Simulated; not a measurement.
The system is GeI2.

```xyz
3
Lattice="4.1300 0.0000 0.0000 -2.0650 3.5767 0.0000 0.0000 0.0000 6.7900" Properties=species:S:1:pos:R:3 pbc="T T T"
I     2.0650    1.1922    5.0925
I     0.0000    2.3845    1.6975
Ge    0.0000    0.0000    0.0000
```

- Program: an electronic-structure code
- Task: relaxation of cell and atoms
- Functional: BLYP
- Potentials or basis: built-in PAW
- Cutoff: 420 eV (not typed: the program's choice for these potentials)
- k mesh: 8 × 8 × 4
- Occupations: fermi-dirac, width 0.05 eV
- Spin: no spin polarisation

At the start: volume 33.43 Å³/atom.

**Question.** How do energy, volume and symmetry change on relaxing?

**Answer.** It ends after 22 steps and the volume is 58.76 Å³/atom (+75.8 %); space group P-3m1 (No. 164, to 0.05 Å).

Step by step:
```tsv
step	energy change (eV)	largest force (eV/Å)	volume (Å³)
1	0.0000	0.7530	100.30
2	-0.3707	0.1609	114.76
3	-0.4316	0.1913	128.80
4	-0.4448	0.0333	129.19
5	-0.4480	0.0089	132.50
6	-0.4487	0.0043	131.23
7	-0.4640	0.0046	131.23
8	-0.4707	0.0058	134.78
9	-0.4784	0.0048	140.70
10	-0.4817	0.0002	146.68
11	-0.4815	0.0041	148.29
12	-0.4817	0.0012	147.64
13	-0.4865	0.0012	147.64
14	-0.4886	0.0078	150.47
15	-0.4913	0.0210	156.25
16	-0.4923	0.0021	161.89
17	-0.4921	0.0022	163.04
18	-0.4952	0.0020	163.04
19	-0.4957	0.0003	165.04
20	-0.4966	0.0119	170.58
21	-0.4967	0.0017	176.29
22	-0.4984	0.0017	176.29
```

Final structure:
```cif
data_structure
_symmetry_space_group_name_H-M 'P 1'
_symmetry_Int_Tables_number 1
_cell_length_a 4.4567
_cell_length_b 4.4567
_cell_length_c 10.2488
_cell_angle_alpha 90.000
_cell_angle_beta 90.000
_cell_angle_gamma 120.000
_cell_volume 176.29
loop_
_atom_site_label
_atom_site_type_symbol
_atom_site_fract_x
_atom_site_fract_y
_atom_site_fract_z
_atom_site_occupancy
I1 I 0.66667 0.33333 0.82823 1
I2 I 0.33333 0.66667 0.17177 1
Ge1 Ge 0.00000 0.00000 0.00000 1
```

Caveat: the volume moved by over 15 %; the plane-wave basis is chosen anew once the cell has moved, so the energies of steps on either side of that aren't comparable; this functional lacks dispersion, which binds the layers, so the pressure and a relaxed spacing across them are unreliable, and here the layers came unbound; the PAW data sets come from PBE, with cores solved anew for the run's functional, which leaves a small shift of forces and pressure.

Timing: the BLYP cell relaxation behind this (3 atoms in its input) took 1.8 min of wall time on 2 threads of Arm Neoverse V1, with a peak memory of 0.51 GiB. Command: `dft run input.yaml --threads 2 --pin off --max-ram 5632MiB --backend cpu --events-out ev --progress --plain --runs-dir out`. The host was shared, so the time is rough. The program was a development build.
